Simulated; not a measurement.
Runs of the program on MgO2. The structure is cubic, space group Pa-3 (No. 205). The conventional cell has a = 4.829 Å, b = 4.829 Å, c = 4.829 Å, α = 90.00°, β = 90.00°, γ = 90.00°. Mg (site symmetry -3) is surrounded by 6 O at 2.07 Å. O (site symmetry 3) is surrounded by 1 O at 1.50 Å. The cell is a database's computed one.

```csv
task,level,cell,points for each segment of the path,gap on the mesh (eV),pressure (GPa),relaxed volume (Å³/atom)
relaxation of cell and atoms,BLYP+D3(BJ),relaxed,-,3.93,0.0,9.48
relaxation of cell and atoms,PBEsol,relaxed,-,(c),0.0,9.45
relaxation of cell and atoms,BLYP,relaxed,-,(a),0.0,9.96
band structure,RPBE,as given,10,4.08,(b),-
relaxation of cell and atoms,revPBE+D4,relaxed,-,3.93,0.0,9.64
```

Alike in all rows: potentials or basis built-in PAW; no spin polarisation; k mesh 6 × 6 × 6; cutoff (eV) 420; smearing fermi-dirac 0.05 eV.

**Question.** Estimate the missing entries.

**Answer.** (a) 3.76; (b) 10.7; (c) 3.97.

Caveats: the PAW data sets come from PBE, with cores solved anew for the run's functional, which leaves a small shift of forces and pressure; the plane-wave basis is chosen anew once the cell has moved, so the energies of steps on either side of that aren't comparable (some runs).

A k mesh can miss the band edges.

Runs at the PBE level aren't shown here.

Wall times with 12 atoms in the input: RPBE band structure, 7.2 s; PBEsol cell relaxation, 12 s; revPBE+D4 cell relaxation, 15 s; BLYP cell relaxation, 15 s; BLYP+D3(BJ) cell relaxation, 16 s. They ran on 4 threads of Arm Neoverse V1 or Arm Neoverse V2. This isn't a like-for-like benchmark. The hosts were shared, and the program was a development build.
